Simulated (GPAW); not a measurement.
ZrO2 in GPAW: the effect of functional

ZrO2:

```
Zr O
1.0
     3.59610    0.00000    0.00000
     0.00000    3.59610    0.00000
     0.00000    0.00000    5.17700
Zr O
2 4
Direct
  0.50000 0.50000 0.50000
  0.00000 0.00000 0.00000
  0.50000 0.00000 0.79700
  0.50000 0.00000 0.29700
  0.00000 0.50000 0.70300
  0.00000 0.50000 0.20300
```

Alike in all runs:

* Program: GPAW 26.7.0
* Task: dielectric tensor
* Cutoff: 600 eV
* Basis: pw
* k mesh: 6 × 6 × 4
* Occupations: fermi-dirac, width 0.001 eV
* Spin: no spin polarisation

**Question.** One run gave: gap on the mesh 4.05 eV; dielectric constant 5.08 mean. Which functional did it use?
A. RPBE
B. PBEsol
C. AM05

**Answer.** A.

| functional | potentials or basis | gap on the mesh (eV) | dielectric constant (mean) |
| --- | --- | --- | --- |
| AM05 | PAW data sets generated in the run's folder for this functional | 3.95 | 5.21 |
| PBEsol | PAW data sets generated in the run's folder for this functional | 3.95 | 5.24 |
| RPBE | the program's PAW data sets (release 1.2.1) made for this functional | 4.05 | 5.08 |

Caveats: the long-wavelength limit can be off by several per cent where d states take part; an odd mesh through Γ misses points on the zone boundary, where band edges often lie.

Runs at the PBE level aren't shown here.

Cost: 3 timed runs behind this (inputs of 6 atoms) needed 4.6 to 4.8 min of wall time each, on one thread of Arm Neoverse V1. The hosts were shared, so the times are rough.
